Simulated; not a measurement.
A first try at a run that restarts from a saved state of LiCl, space group Fm-3m, using the program, Python API.

Input file `licl.xyz`:
```text
2
Lattice="0.0 2.56477 2.56477 2.56477 0.0 2.56477 2.56477 2.56477 0.0" Properties=species:S:1:pos:R:3 pbc="T T T"
Li    0.00000000    0.00000000    0.00000000
Cl    2.56477000    2.56477000    2.56477000
```

The script, `restart.py`:
```python
from dataclasses import dataclass

import dft as az


@dataclass(frozen=True)
class Options:
    functional: str = "lda"
    kspacing: float = 0.36
    smearing: str = "Fixed"
    charge: int = -2
    max_iterations: int = 80


settings = Options()

system = az.Crystal.from_extxyz("licl.xyz")

model = (
    system.calculation()
    .functional(settings.functional)
    .pseudopotentials("paw")
    .basis(16 * az.Ha)
    .kpoints(spacing=settings.kspacing)
    .occupations(settings.smearing)
    .charge(settings.charge)
    .scf(max_iterations=settings.max_iterations)
)
coarse = model.kpoints(*(4, 4, 4)).checkpoint(write="ground.run").run(threads=1, backend="cpu").report
warm = model.kpoints(*(8, 8, 8)).checkpoint(read="ground.run").run(threads=1, backend="cpu").report
cold = model.kpoints(*(8, 8, 8)).run(threads=1, backend="cpu").report
for label, report in (("coarse", coarse), ("fine, from the saved density", warm), ("fine, fresh start", cold)):
    print(f"{label:30s} F = {report['free_energy_ev']:.5f} eV  iterations {report['n_iterations']}")
```

```console
$ python restart.py
RunWarning: iter 1: σ=0 fill of 6 bands saw a band overlap (occupied 10.9712 eV > unoccupied 8.8975 eV) — on an unconverged iterate often a transient of an unconverged empty band; one that stands at the close is told there (band_overlap_at_count); if the run fails to converge, the spectrum is likely genuinely metallic [...]
RunWarning: the bands overlap at the fill by count (6 filled at each k-point of a channel): the highest filled level, 9.699432 eV at k-index 7, stands 1.6114 eV over the lowest empty one, 8.088033 eV at k-index 6, so that a fill of the lowest levels lies lower and no gap is reported. A metal, or a carrier in a host's [...]
coarse                         F = -1232.26091 eV  iterations 7
fine, from the saved density   F = -1232.27649 eV  iterations 5
fine, fresh start              F = -1232.27649 eV  iterations 8
```
(Warnings from the package without file and line, shortened, repeats left out.)

The script ran to its end, but the result can't be trusted. Why?

The fault: the net charge is wrong for this system. The change:

```diff
--- before
+++ after
@@ -8,5 +8,3 @@
     functional: str = "lda"
-    kspacing: float = 0.36
     smearing: str = "Fixed"
-    charge: int = -2
     max_iterations: int = 80
@@ -23,5 +21,3 @@
     .basis(16 * az.Ha)
-    .kpoints(spacing=settings.kspacing)
     .occupations(settings.smearing)
-    .charge(settings.charge)
     .scf(max_iterations=settings.max_iterations)
```

The mended script runs so:

```console
$ python restart.py
coarse                         F = -1249.43382 eV  iterations 6
fine, from the saved density   F = -1249.44164 eV  iterations 4
fine, fresh start              F = -1249.44164 eV  iterations 6
```

Total energies depend on the potentials; only differences at equal settings carry meaning. A total without «per atom» is that of the cell as typed. Of the deposited cell: the entry's cell lengths or inner coordinates differ somewhat from later room-temperature determinations. The structure is a deposited one; some such entries were measured under pressure or heat, so a shift against it needn't be the functional's error alone. The whole script took 1.9 s on 1 thread of Arm Neoverse V1 (shared host), peak memory 0.31 GiB.
